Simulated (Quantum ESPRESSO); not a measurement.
A run of Quantum ESPRESSO 7.5 is set up as follows.

Contents of run.py:

```python
import numpy as np
from ase.calculators.espresso import Espresso, EspressoProfile
from ase import Atoms

atoms = Atoms(['Zr', 'Zr', 'Zr', 'Zr', 'O', 'O', 'O', 'O', 'O', 'O', 'O', 'O'],
              cell=[[5.1487, 0.0, 0.0], [0.0, 5.2023, 0.0], [-0.8477618041, 0.0, 5.2551587544]],
              scaled_positions=[[0.2762, 0.4603, 0.709], [0.7238, 0.9603, 0.791], [0.7238, 0.5397, 0.291], [0.2762, 0.0397, 0.209], [0.0694, 0.1685, 0.8463], [0.9306, 0.6685, 0.6537], [0.9306, 0.8315, 0.1537], [0.0694, 0.3315, 0.3463], [0.449, 0.7441, 0.9792], [0.551, 0.2441, 0.5208], [0.551, 0.2559, 0.0208], [0.449, 0.7559, 0.4792]],
              pbc=True)

input_data = {
    'control': {'calculation': 'scf', 'prefix': 'pwscf', 'outdir': './tmp', 'tprnfor': True, 'tstress': True, 'disk_io': 'nowf'},
    'system': {'ecutwfc': 55.0, 'ecutrho': 440.0, 'nbnd': 62, 'occupations': 'smearing', 'smearing': 'fd', 'degauss': 0.00367493},
    'electrons': {'conv_thr': 2.4e-09, 'electron_maxstep': 120, 'mixing_beta': 0.5},
}
pseudopotentials = {'Zr': 'Zr_pbe_v1.uspp.F.UPF', 'O': 'O.pbe-n-kjpaw_psl.0.1.UPF'}
profile = EspressoProfile(command='mpirun -n 2 pw.x -nk 2', pseudo_dir='pseudo')
dft = Espresso(profile=profile, input_data=input_data, pseudopotentials=pseudopotentials, kpts=(5, 5, 5), koffset=(0, 0, 0))
atoms.calc = dft

print(f'energy {atoms.get_potential_energy():.8f} eV')
print('forces (eV/A)')
print(np.round(atoms.get_forces(), 6))
print('stress (eV/A^3, Voigt)')
print(np.round(atoms.get_stress(), 8))
print(f'Fermi level {dft.get_fermi_level():.4f} eV')
```

Potentials or basis: SSSP 1.3 efficiency PBE.

Launch:

```sh
$ OMP_NUM_THREADS=1 python run.py
```

(1) Estimate the largest force.

(2) Estimate the pressure.

(3) Estimate the band gap on the k mesh.

Results:

(1) 0.140 eV/Å.

(2) 4.4 GPa.

(3) 3.69 eV, indirect (least direct gap 3.74 eV).

Caveat: an odd mesh through Γ misses points on the zone boundary, where band edges often lie.

The gap isn't set beside the measured one, since this odd mesh misses points on the zone boundary.

The PBE single point behind this (12 atoms in its input) took 3.3 min (wall time) on 2 MPI ranks of Arm Neoverse V1. The host was shared, so the time is rough.
